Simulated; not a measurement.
Runs of the program on ZnF2. It takes space group P4_2/mnm (No. 136, tetragonal). Conventional cell: a = 4.705 Å, b = 4.705 Å, c = 3.134 Å, α = 90.00°, β = 90.00°, γ = 90.00°. Zn (site symmetry mmm) has 6 F at 2.01 to 2.05 Å as nearest neighbours. F (site symmetry m2m) is surrounded by 3 Zn at 2.01 to 2.05 Å.

```csv
task,level,cutoff (eV),basis error allowed,gap on the mesh (eV),pressure (GPa),largest force (eV/Å)
band structure,PBE,390,0.002 eV/atom,3.58,(b),0.02
band structure,PBEsol,390,0.002 eV/atom,3.43,0.1,0.07
band structure,r2SCAN,390,0.002 eV/atom,4.28,-0.5,(a)
band structure,LDA,390,0.002 eV/atom,3.35,-5.8,0.11
single point,PBEsol,422,0.001 eV/atom,3.43,0.1,0.07
```

Alike in all rows: potentials or basis all-electron LAPW, scalar-relativistic; no spin polarisation; cell as given; k mesh 6 × 6 × 9; smearing fermi-dirac 0.05 eV.

Problem. Estimate the missing entries.

Solution. (a) 0.05; (b) 5.8.

Caveats: an odd mesh through Γ misses points on the zone boundary, where band edges often lie (some runs).

Not every run made on this cell is shown here.

Wall times with 6 atoms in the input: PBEsol single point, 25 s; LDA band structure, 29 s; PBEsol band structure, 30 s; PBE band structure, 30 s; r2SCAN band structure, 34 s. They ran on 4 threads of Arm Neoverse V1 or Intel Xeon Platinum 8375C (Ice Lake). Each time covers all that its run computed. The hosts were shared, and the program was a development build.
